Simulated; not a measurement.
# CuO: the effect of functional

The system is CuO.

```
Cu O
1.0
     1.99097   -2.15355    0.00000
     1.99097    2.15355    0.00000
     0.00000    0.00000    5.15593
Cu O
2 2
Direct
  0.50000 0.00000 0.00000
  0.00000 0.50000 0.50000
  0.50000 0.50000 0.25000
  0.50000 0.50000 0.75000
```

Measurements of this composition are mostly on another form, of space group No. 15.

Alike in all runs:

| Property | Result |
| --- | --- |
| Program | unnamed code |
| Task | band structure |
| Potentials or basis | all-electron LAPW, scalar-relativistic |
| Basis error allowed | 0.002 eV/atom |
| k mesh | 9 × 9 × 5 |
| Occupations | fermi-dirac, width 0.05 eV |
| Spin | no spin polarisation |

| functional | cutoff | pressure (GPa) |
| --- | --- | --- |
| PBEsol | 406 eV (chosen from the basis error) | ? |
| LDA | 405 eV (chosen from the basis error) | -12.0 |
| r2SCAN | 406 eV (chosen from the basis error) | -4.9 |

Problem. What does the run with functional PBEsol give?

Solution. Pressure -6.0 GPa.

Caveats: the run has no spin polarisation.

Wall times with 4 atoms in the input: LDA band structure, 30 s; PBEsol band structure, 31 s; r2SCAN band structure, 35 s. They ran on 2 threads of Arm Neoverse V2. This isn't a like-for-like benchmark. The hosts were shared with other jobs. The program was a development build.
